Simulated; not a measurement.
**Calculated ⁴³Ca NMR of the central transition for Ca5P8**

Cell: a Materials Project structure (computed, not necessarily an observed phase), atoms as given.

Space group C2/m (No. 12); a = 6.9146, b = 11.9011, c = 7.4959 Å, β = 108.15°.

```csv
site,Wyckoff,site symmetry,x,y,z
Ca1,2d,2/m,0.5000,0.0000,0.5000
Ca2,4h,2,0.5000,0.6754,0.5000
Ca4,4g,2,0.5000,0.1654,0.0000
P6,4i,m,0.2207,0.0000,0.7579
P8,8j,1,0.7692,0.1520,0.7603
P12,4i,m,0.9478,0.0000,0.8370
```

One atom of each set is listed; the run and its k-mesh use a cell of 13 atoms with edges of 6.88, 6.88, 7.50 Å.

Computed with an electronic-structure code: DFT, PBE, plane waves and PAW, scalar-relativistic, 420 eV cutoff, Γ-centred 6×6×5 k-points, Fermi–Dirac smearing 0.05 eV.

⁴³Ca has I = 7/2 and Q = -40.80 mb (Pyykkö 2018); at 28.2 T its Larmor frequency is ν₀ = 80.9 MHz. Only the quadrupole interaction is simulated: positions count from each site's isotropic chemical shift, and J coupling is left out, as are shift anisotropy and dipolar coupling, which fast spinning averages.

Task: What does the ⁴³Ca spectrum (fast magic-angle spinning) show for each site?

Result: 

```tsv
site	first shell	C_Q (MHz)	η	P_Q (MHz)	δ_QIS (ppm)	breadth (kHz)
Ca1	8 P at 2.88–3.33 Å	-4.15	0.08	4.15	-6.72	1.19
Ca2	8 P at 2.89–3.38 Å	2.10	0.02	2.10	-1.71	0.299
Ca4	6 P at 2.95–2.97 Å	-0.178	0.03	0.178	-0.0123	0.00216
```

δ_QIS = −(ν_Q²/30ν₀²)[I(I+1) − 3/4](1 + η²/3) × 10⁶ ppm with ν_Q = 3|C_Q|/[2I(2I−1)]; it falls as 1/B₀² in ppm, and the breadth as 1/B₀ in kHz.

The largest force is 0.3 eV/Å, so the atoms aren't at the calculated equilibrium and relaxing them would move these values.

The run took 90 s of wall time (91 s of CPU time) and 0.89 GiB at its peak, on 1 thread of Arm Neoverse V1 (aarch64; 8 cores open to the job, memory cap 2.5 GiB, no GPU), a shared host with a load of 0.6 a core.
